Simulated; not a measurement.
Crystal: LuAs.

```
Lu As
1.0
     0.00000    2.83819    2.83819
     2.83819    0.00000    2.83819
     2.83819    2.83819    0.00000
Lu As
1 1
Direct
  0.50000 0.50000 0.50000
  0.00000 0.00000 0.00000
```

The cell is a database's computed one.

| Item | Value |
| --- | --- |
| Program | unnamed code |
| Task | relaxation of cell and atoms |
| Functional | LDA |
| Potentials or basis | all-electron LAPW, scalar-relativistic |
| Basis error allowed | 0.001 eV/atom |
| k mesh | 8 × 8 × 8 |
| Occupations | fermi-dirac, width 0.05 eV |
| Spin | no spin polarisation |

At the start: volume 22.86 Å³/atom.

**Question.** Where does the relaxation end?

**Answer.** Over 4 steps the energy falls by 27.5 meV/atom and the volume is 21.36 Å³/atom (-6.6 %); space group Fm-3m (No. 225, to 0.05 Å).

Step by step:
```tsv
step	energy change (eV)	largest force (eV/Å)	volume (Å³)
1	0.0000	0.0000	45.73
2	-0.0544	0.0000	43.03
3	-0.0551	0.0000	42.73
4	-0.0551	0.0000	42.73
```

Final structure:
```
Lu As
1.0
     0.00000    2.77475    2.77475
     2.77475    0.00000    2.77475
     2.77475    2.77475    0.00000
Lu As
1 1
Direct
  0.50000 0.50000 0.50000
  0.00000 0.00000 0.00000
```

Cost: the LDA cell relaxation behind this (2 atoms in its input) took 31 s (wall time) on one thread of Arm Neoverse V2, with a peak memory of 0.33 GiB. The command was `dft run input.yaml --threads 1 --pin off --max-ram 3072MiB --backend cpu --events-out ev --progress --plain --runs-dir out`. The host was shared with other jobs. The program was a development build.
